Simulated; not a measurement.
Relaxed bulk SiO2:

```cif
data_structure
_symmetry_space_group_name_H-M 'P 1'
_symmetry_Int_Tables_number 1
_cell_length_a 5.1231
_cell_length_b 5.1231
_cell_length_c 5.1231
_cell_angle_alpha 121.240
_cell_angle_beta 121.240
_cell_angle_gamma 87.865
_cell_volume 93.22
loop_
_atom_site_label
_atom_site_type_symbol
_atom_site_fract_x
_atom_site_fract_y
_atom_site_fract_z
_atom_site_occupancy
Si1 Si 0.00000 0.00000 0.00000 1
Si2 Si 0.75000 0.25000 0.50000 1
O1 O 0.96701 0.62500 0.84201 1
O2 O 0.37500 0.21701 0.34201 1
O3 O 0.78299 0.12500 0.15799 1
O4 O 0.87500 0.03299 0.65799 1
```

Miller indices refer to the conventional cell of I-42d (No. 122), a = 5.027 Å, b = 5.027 Å, c = 7.379 Å, α = 90.00°, β = 90.00°, γ = 90.00°. The bulk's gap is 5.73 eV.

The (110) slab of 24 planes, 13.6 Å thick with 15 Å of vacuum as cut; outer planes O (top) and O (bottom).

The calculation used an electronic-structure code, DFT PBE, scalar-relativistic, plane waves, PAW. Plane waves to 420 eV, a k mesh through Γ of 5×5×1 on the computed 24-atom cell and Gaussian smearing (0.05 eV); no spin polarisation. A dipole correction removes the field between periodic images along c.

Results for the relaxed slab:

```
Surface energy (mean of both faces)                : 1.89 J/m²
Gap of the slab on the mesh                        : 3.74 eV
Bulk valence band top under the vacuum level       : 9.85 eV
Bulk conduction band bottom under the vacuum level : 4.12 eV
```

Relaxation lowers the energy by 0.737 J/m² a face; the largest move is 0.524 Å.

```
plane (bottom to top) atoms spacing to next, bulk (Å) relaxed (Å) change (%)
                    1      O                      0.562        0.837       +49.1
                    2     Si                      0.562        0.315       -43.9
                    3      O                      0.654        0.600        -8.2
                    4      O                      0.562        0.585        +4.2
                    5     Si                      0.562        0.619       +10.2
                    6      O                      0.654        0.581       -11.2
                    7      O                      0.562        0.604        +7.6
                    8     Si                      0.562        0.560        -0.3
                    9      O                      0.654        0.666        +1.8
                   10      O                      0.562        0.553        -1.5
                   11     Si                      0.562        0.558        -0.6
                   12      O                      0.654        0.658        +0.6
                   13      O                      0.562        0.558        -0.6
                   14     Si                      0.562        0.553        -1.5
                   15      O                      0.654        0.666        +1.8
                   16      O                      0.562        0.560        -0.3
                   17     Si                      0.562        0.604        +7.6
                   18      O                      0.654        0.581       -11.2
                   19      O                      0.562        0.619       +10.2
                   20     Si                      0.562        0.585        +4.2
                   21      O                      0.654        0.600        -8.2
                   22      O                      0.562        0.315       -43.9
                   23     Si                      0.562        0.837       +49.1
                   24      O
```

The gap is read on a mesh, which can miss the band edges, so it can be too wide.

The reference crystal is a form of SiO2, which isn't its usual structure.

Wall times, where recorded: PBE cell relaxation (6 atoms), 17 s on one thread of Arm Neoverse V1; PBE single point (24 atoms), 68 s on 2 threads of Arm Neoverse V2; PBE relaxation (24 atoms), 8.6 min on 2 threads of Arm Neoverse V2. Launch command of the longest: `dft run input.yaml --threads 2 --pin off --max-ram 5120MiB --backend cpu --events-out ev --progress --plain --runs-dir out`. The times give a sense of scale, and aren't a controlled comparison. The hosts were shared with other jobs. The program was a development build.
